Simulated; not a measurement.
A plane-wave DFT run (scalar-relativistic PAW potentials unless the input names others): input and command.

```yaml
crystal:
  lattice:
    - [3.1830775147, -8.76e-08, -0.000746729]
    - [-8.76e-08, 3.1830775147, -0.000746729]
    - [1.591062932, 1.591062932, 2.1042688371]
  atoms:
    - { symbol: Ti, position: [0.0, 0.0, 0.0] }
    - { symbol: C, position: [0.5, 0.5, 0.0] }
basis:
  ecutwfc: "50 eV"
kpoints:
  mp_grid: { grid: [11, 11, 17] }
hamiltonian:
  xc: pbesol
scf:
  occupations: { method: gaussian, width: 0.1 }
  max_iter: 75
output:
  forces: true
  eigenvalues: true
  stress: true
```

```bash
dft run input.yaml --threads 2 --pin off --max-ram 5120MiB --backend cpu --events-out ev --progress --plain --runs-dir out
```

Abridged log:
```
Basis set: ecut = 50 eV, 15 PW (Γ), exchange–correlation on 16×16×16 points (8 copies of the dense FFT grid, shifted against one another)
Bands: 12, of which v1, the nominal top of the filled ones, is band 8 counted from 1 (7 counted from 0)
Symmetry: 4 space group operations
k-points: 564 of 2057
SCF iter   1: F=—  HF=-2542.413636 eV  |F-HF|=—  |Δ(HF+E_count)|=         —  Δρ=9.04e-1  dr2=1.45e2  ethr=1.77e-3  ⟨swp⟩=1.0  Hψ=9672  notcnv=0
SCF iter   2: F=—  HF=-2476.397979 eV  |F-HF|=—  |Δ(HF+E_count)|=    6.60e1  Δρ=6.07e-1  dr2=7.06e1  ethr=1.77e-3  ⟨swp⟩=1.0  Hψ=9699  notcnv=0
SCF iter   3: F=—  HF=-2415.468412 eV  |F-HF|=—  |Δ(HF+E_count)|=    6.09e1  Δρ=3.96e-2  dr2=3.57e-1  ethr=1.77e-3  ⟨swp⟩=2.5  Hψ=16631  notcnv=0
SCF iter   4: F=—  HF=-2415.503622 eV  |F-HF|=—  |Δ(HF+E_count)|=   3.52e-2  Δρ=3.03e-3  dr2=1.98e-3  ethr=1.77e-3  ⟨swp⟩=1.2  Hψ=9126  notcnv=0
SCF iter   5: F=—  HF=-2415.502403 eV  |F-HF|=—  |Δ(HF+E_count)|=   1.22e-3  Δρ=2.65e-4  dr2=1.54e-5  ethr=1.24e-5  ⟨swp⟩=1.5  Hψ=7436  notcnv=0
SCF iter   6: F=—  HF=-2415.476293 eV  |F-HF|=—  |Δ(HF+E_count)|=   2.61e-2  Δρ=3.05e-5  dr2=1.80e-7  ethr=9.61e-8  ⟨swp⟩=2.0  Hψ=8431  notcnv=0
SCF iter   7: F=-2415.476293 eV  HF=-2415.476293 eV  |F-HF|=8.55e-10  |Δ(HF+E_count)|=   5.45e-8  Δρ=3.31e-6  dr2=1.87e-9  ethr=6.25e-10  ⟨swp⟩=3.4  Hψ=20195  notcnv=0
the search or the solves at the SCF's close seem to have found levels that the self-consistency loop had missed (the run counts 1). By its estimate they hold under 1e-12 electrons; where the run keeps them, the occupations were computed again with them
SCF 1 converged in 7 iterations: F = -2415.476293 eV  dr2 = 1.87e-9
SCF converged after 7 iterations
Free energy (F): -2415.476293 eV
Harris-Foulkes:  -2415.476293 eV  (|F-HF|=8.55e-10)
Internal energy: -2415.475385 eV  (E = F + TS)
E sigma→0 (E₀):  -2415.475839 eV
Entropy (-TS):   -0.000908 eV (-0.454 meV/atom)
Fermi energy:    24.547664 eV
--- Forces (eV/Å), atoms counted from 1 ---
  atom   1  Ti     0.00000000     0.00000000     0.00000000
  atom   2  C      0.00000000     0.00000000     0.00000000
--- Stress (GPa, compression-positive) ---
    -1968.554401       0.416991      -0.439296
        0.416991   -1968.554401      -0.439296
       -0.439296      -0.439296   -1866.271975
  P = ⅓ Tr σ = -1934.4603 GPa (-19344.603 kbar)
```

Task: Find the fault.

Result: The fault is a cutoff far too low (basis.ecutwfc: 420 → "50 eV", the first being the value of the sound run). Setting it back cures it. The log, from which this was withheld above, says: «Warning: basis.ecutwfc = 50 eV is below the records' recommended 420 eV, and the density's cutoff is lower with it unless basis.ecutrho_ratio is high enough to keep the records' density cutoff: compare with a run at a higher cutoff» The run converged all the same, with an energy at zero smearing 153.4 eV/atom above the reference's, pressure -1934.46 GPa, largest force 0.000 eV/Å, no gap on the mesh, so convergence alone doesn't show that an input is right. A reference run from the same start on usual settings converged with pressure -15.32 GPa, largest force 0.000 eV/Å, no gap on the mesh.

The run took 1.4 s on 2 threads of Intel(R) Xeon(R) Platinum 8375C CPU @ 2.90GHz (Ice Lake), with other jobs on the host, peak memory 0.3 GiB.